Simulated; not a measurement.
# Ti3GeC2 (P6_3/mmc): tuning threads

Aim: find the choice of threads that runs Ti3GeC2 fastest, at PBE. This setting moves, with any that are tied to it; all else stays.

Program: an electronic-structure code. These are calculated values, not measurements. Logs are shortened: lines on timing, memory, paths and dates and some standing lists are left out, and cuts for length are marked.

### 1 The crystal as given

It takes space group P6_3/mmc (No. 194, hexagonal). The conventional cell has a = 3.092 Å, b = 3.092 Å, c = 17.814 Å, α = 90.00°, β = 90.00°, γ = 120.00°. Around Ge (site symmetry -6m2) lie 6 Ti at 2.74 Å and 6 Ge at 3.09 Å. Around Ti (site symmetry -3m) lie 6 C at 2.20 Å. Ti (site symmetry 3m) is surrounded by 3 C at 2.09 Å. C (site symmetry 3m) is surrounded by 6 Ti at 2.09 to 2.20 Å.

The cell is a database's computed one.

### 2 With threads 56

The input, input.yaml:

```yaml
crystal:
  lattice:
    - [3.0923223034, 0.0, 0.0]
    - [-1.5461611517, 2.6780296715, 0.0]
    - [0.0, 0.0, 17.81360626]
  atoms:
    - { symbol: Ge, position: [0.0, 0.0, 0.25] }
    - { symbol: Ge, position: [0.0, 0.0, 0.75] }
    - { symbol: Ti, position: [0.0, 0.0, 0.5] }
    - { symbol: Ti, position: [0.0, 0.0, 0.0] }
    - { symbol: Ti, position: [0.6666666667, 0.3333333333, 0.63299544] }
    - { symbol: Ti, position: [0.3333333333, 0.6666666667, 0.36700456] }
    - { symbol: Ti, position: [0.3333333333, 0.6666666667, 0.13299544] }
    - { symbol: Ti, position: [0.6666666667, 0.3333333333, 0.86700456] }
    - { symbol: C, position: [0.6666666667, 0.3333333333, 0.072022] }
    - { symbol: C, position: [0.3333333333, 0.6666666667, 0.927978] }
    - { symbol: C, position: [0.3333333333, 0.6666666667, 0.572022] }
    - { symbol: C, position: [0.6666666667, 0.3333333333, 0.427978] }
kpoints:
  mp_grid: { grid: [10, 10, 2] }
scf:
  occupations: { method: fermi_dirac, width: 0.05 }
hamiltonian:
  xc: pbe
  pseudopotentials: { kind: all_electron, datasets: crystal }
output:
  forces: true
  stress: true
  eigenvalues: true
```

Potentials or basis: all-electron PAW datasets made for the crystal.

Launch:

```bash
$ dft run input.yaml --threads 56 --pin off --max-ram 65536MiB --backend cpu --events-out ev --progress --plain --runs-dir out
```

Wall time 7.6 s (56 threads of Arm Neoverse N1, host not shared); peak memory 3.3 GiB.

Results (log left out):

| Quantity | Value |
| --- | --- |
| Free energy | -257790.3551 eV |
| Pressure | 1.0 GPa |
| Largest force | 0.172 eV/Å |
| Band gap on the k mesh | none (metal or under the smearing width) |

### 3 With threads 32

input.yaml is that of step 2.

Potentials or basis: all-electron PAW datasets made for the crystal.

Launch:

```bash
$ dft run input.yaml --threads 32 --pin off --max-ram 65536MiB --backend cpu --events-out ev --progress --plain --runs-dir out
```

Wall time 8.7 s (32 threads of Arm Neoverse N1, host not shared); peak memory 3.3 GiB.

The run converged. Its results:

| Quantity | Value |
| --- | --- |
| Free energy | -257790.3551 eV |
| Pressure | 1.0 GPa |
| Largest force | 0.172 eV/Å |
| Band gap on the k mesh | none (metal or under the smearing width) |

### 4 With threads 16

input.yaml is that of step 3.

Launch:

```bash
$ dft run input.yaml --threads 16 --pin off --max-ram 65536MiB --backend cpu --events-out ev --progress --plain --runs-dir out
```

Run time: 13 s. Hardware: 16 threads of Arm Neoverse N1, host not shared; peak memory 2.6 GiB.

The run converged. Its results:

- Free energy: -257790.3551 eV
- Pressure: 1.0 GPa
- Largest force: 0.172 eV/Å
- Band gap on the k mesh: none (metal or under the smearing width)

### 5 With threads 8

input.yaml is that of step 4.

Launch:

```bash
$ dft run input.yaml --threads 8 --pin off --max-ram 65536MiB --backend cpu --events-out ev --progress --plain --runs-dir out
```

Run time: 23 s. Hardware: 8 threads of Arm Neoverse N1, host not shared; peak memory 2.1 GiB.

The run converged. Its results:

| Item | Value |
| --- | --- |
| Free energy | -257790.3551 eV |
| Pressure | 1.0 GPa |
| Largest force | 0.172 eV/Å |
| Band gap on the k mesh | none (metal or under the smearing width) |

### 6 With threads 4

input.yaml is that of step 5.

Potentials or basis: all-electron PAW datasets made for the crystal.

Launch:

```bash
$ dft run input.yaml --threads 4 --pin off --max-ram 65536MiB --backend cpu --events-out ev --progress --plain --runs-dir out
```

What it wrote:

```text
Warning: RAYON_NUM_THREADS=56 ignored (pool sized by the plan → 4); use --threads N
hamiltonian.pseudopotentials.datasets: crystal makes datasets for this crystal and solves the spheres of its atoms anew in each pass: cutoff 360.0 eV, the density's 1440.0 eV; for an error of 0.50 meV an atom under PBE, 6.0 meV for the cell; an energy difference from a run of another recipe may be off by several times the error for the cell, under r2SCAN by more, where some 0.1 meV an atom stays at smaller errors; C in spheres of 0.921 Å, 4 of its electrons in bands; Ti in spheres of 1.164 Å, 12 of its electrons in bands; Ge in spheres of 1.376 Å, 14 of its electrons in bands
Engine: dft, aarch64-unknown-linux-gnu
Pseudopotentials: kind: all_electron
Pseudopotential: Ge, paw, valence charge 14, recommended cutoff 360 eV (normal), crystal/all_electron/pbe/scalar/gaussian/Ge, Koelling and Harmon's equation, gaussian nucleus
Pseudopotential: Ti, paw, valence charge 12, recommended cutoff 360 eV (normal), crystal/all_electron/pbe/scalar/gaussian/Ti, Koelling and Harmon's equation, gaussian nucleus
[... 84 lines left out ...]
        0.000000       0.000000       1.713868
  P = ⅓ Tr σ = 0.9797 GPa (9.797 kbar)
--- Band table (eV; the first three rows and the last of 28) ---
  k-point 0: bands = ["-41.7096", "-41.7093", "-41.6924", "-41.6922", "-41.6105", "-41.6105", "-18.2318", "-18.2269", "-18.0514", "-18.0426", "-17.8169", "-17.8169", "-17.8167", "-17.8167", "-17.8089", "-17.8089", "-17.8087", "-17.8087", "-17.7847", "-17.7808", "-17.7193", "-17.7193", "-17.7193", "-17.7193", "-9.3561", "-9.3561", "-9.3561", "-9.3561", "-9.2416", "-9.2416", "-9.2391", "-9.2391", "-9.2391", "-9.2391", "2.8580", "3.1182", "3.5080", "4.2930", "4.5402", "5.2044", "9.0949", "9.8036", "10.8665", "12.1711", "12.1711", "12.1883", "12.1883", "12.3582", "12.5867", "13.3406", "13.3406", "13.3884", "13.3884", "13.7165", "15.5073", "15.5587", "15.5587", "15.5816", "15.5816", "15.6814", "16.4352", "16.4352", "16.5392"]
  k-point 1: bands = ["-41.7094", "-41.7094", "-41.6923", "-41.6923", "-41.6105", "-41.6105", "-18.2293", "-18.2293", "-18.0470", "-18.0470", "-17.8168", "-17.8168", "-17.8168", "-17.8168", "-17.8088", "-17.8088", "-17.8088", "-17.8088", "-17.7827", "-17.7827", "-17.7193", "-17.7193", "-17.7193", "-17.7193", "-9.3561", "-9.3561", "-9.3561", "-9.3561", "-9.2416", "-9.2416", "-9.2391", "-9.2391", "-9.2391", "-9.2391", "2.9524", "2.9524", "3.8384", "3.8384", "4.9672", "4.9672", "9.3827", "9.3827", "11.4877", "11.4877", "12.1796", "12.1796", "12.1796", "12.1796", "13.3372", "13.3372", "13.3644", "13.3644", "13.3644", "13.3644", "15.5701", "15.5701", "15.5701", "15.5701", "15.6027", "15.6027", "16.4957", "16.4957", "16.4957"]
  k-point 2: bands = ["-41.7043", "-41.7040", "-41.6883", "-41.6881", "-41.6077", "-41.6076", "-18.2191", "-18.2145", "-18.0513", "-18.0432", "-17.8553", "-17.8540", "-17.8470", "-17.8464", "-17.8273", "-17.8272", "-17.8163", "-17.8162", "-17.7757", "-17.7732", "-17.7457", "-17.7455", "-17.7237", "-17.7237", "-9.3571", "-9.3571", "-9.3497", "-9.3497", "-9.2422", "-9.2422", "-9.2399", "-9.2399", "-9.2376", "-9.2376", "3.0476", "3.2842", "3.6972", "4.4485", "4.6208", "5.2470", "9.3184", "9.9882", "10.7605", "11.8677", "12.1833", "12.2354", "12.2509", "12.3747", "12.5669", "12.9661", "13.3131", "13.3222", "13.3519", "13.6880", "15.2467", "15.2986", "15.4165", "15.6526", "15.7062", "15.7654", "15.8585", "16.2115", "16.2306"]
  k-point 27: bands = ["-41.6450", "-41.6450", "-41.6446", "-41.6446", "-41.5799", "-41.5799", "-18.1318", "-18.1318", "-18.1224", "-18.1224", "-18.0751", "-18.0751", "-18.0543", "-18.0543", "-18.0088", "-18.0088", "-18.0007", "-18.0007", "-17.8713", "-17.8713", "-17.8561", "-17.8561", "-17.8087", "-17.8087", "-9.3346", "-9.3346", "-9.3157", "-9.3157", "-9.2646", "-9.2646", "-9.2580", "-9.2580", "-9.1973", "-9.1973", "5.3065", "5.3065", "5.3562", "5.3562", "8.0668", "8.0668", "10.4612", "10.4612", "10.9886", "10.9886", "11.3675", "11.3675", "11.5338", "11.5338", "11.7467", "11.7467", "12.2776", "12.2776", "12.5099", "12.5099", "12.8761", "12.8761", "13.0401", "13.0401", "15.2013", "15.2013", "16.1550", "16.1550", "16.7068"]
```

Run time: 42 s. Hardware: 4 threads of Arm Neoverse N1, host not shared; peak memory 1.8 GiB.

What came out:

```
Free energy            : -257790.3551 eV
Pressure               : 1.0 GPa
Largest force          : 0.172 eV/Å
Band gap on the k mesh : none (metal or under the smearing width)
```

### 7 Result

| threads | energy less the last converged row (meV/atom) | SCF cycles | wall time (s) | peak memory (GiB) |
| --- | --- | --- | --- | --- |
| 56 | 0.00 | 13 | 7.6 | 3.3 |
| 32 | 0.00 | 13 | 8.7 | 3.3 |
| 16 | 0.00 | 13 | 13 | 2.6 |
| 8 | 0.00 | 13 | 23 | 2.1 |
| 4 | 0.00 | 13 | 42 | 1.8 |

Fastest here: 56 (7.6 s), level within noise with 32; slowest of those that converged: 4 (42 s). These are single runs, one after another on one machine, so differences under about a fifth mean little.
